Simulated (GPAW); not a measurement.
Runs of GPAW 26.7.0 on WSeS. The structure is trigonal, space group P-3m1 (No. 164). The conventional cell has a = 3.248 Å, b = 3.248 Å, c = 13.459 Å, α = 90.00°, β = 90.00°, γ = 120.00°. Around W (site symmetry 3m) lie 3 S at 2.42 Å and 3 Se at 2.53 Å. Se (site symmetry 3m) is surrounded by 3 W at 2.53 Å. S (site symmetry 3m) is surrounded by 3 W at 2.42 Å. The cell comes from a database or a generator and needn't be the stable form of this composition.

| task | level | potentials or basis | cell | k mesh | band path | band points | gap on the mesh (eV) | pressure (GPa) | largest force (eV/Å) |
| --- | --- | --- | --- | --- | --- | --- | --- | --- | --- |
| single point | PBEsol | PAW data sets generated in the run's folder for this functional, pw | as given | 9 × 9 × 2 | - | - | 1.16 | -2.7 | 0.11 |
| band structure | LDA | the program's PAW data sets (release 1.2.1) made for this functional, pw | as given | 6 × 6 × 2 | GMKGALHA,LM,KH | 60 | (a) | -5.7 | 0.39 |
| single point | PBEsol | PAW data sets generated in the run's folder for this functional, pw | atoms moved at random, drawn with an rms of 0.05 Å | 9 × 9 × 2 | - | - | 1.08 | -1.0 | 2.43 |
| band structure | PBEsol | PAW data sets generated in the run's folder for this functional, pw | as given | 6 × 6 × 2 | GMKGALHA,LM,KH | 60 | 1.08 | -2.7 | 0.11 |

Alike in all rows: no spin polarisation; cutoff (eV) 600; smearing fermi-dirac 0.05 eV.

Problem. Estimate the missing entries.

Solution. (a) 1.04.

Caveats: spin-orbit coupling is left out, which moves the levels of the heavy elements; an odd mesh through Γ misses points on the zone boundary, where band edges often lie (some runs); this functional lacks dispersion, which binds the layers, so the pressure and a relaxed spacing across them are unreliable (some runs).

A k mesh can miss the band edges, and the runs leave out spin-orbit coupling on Se, W.

Wall time of the runs with 6 atoms in the input: PBEsol band structure, 3.1 min; PBEsol single point (2 runs), 80 s to 4.8 min each; LDA band structure, 3.2 min. They ran on one thread of Arm Neoverse V2. The times give a sense of scale, and aren't a controlled comparison. The hosts were shared with other jobs.
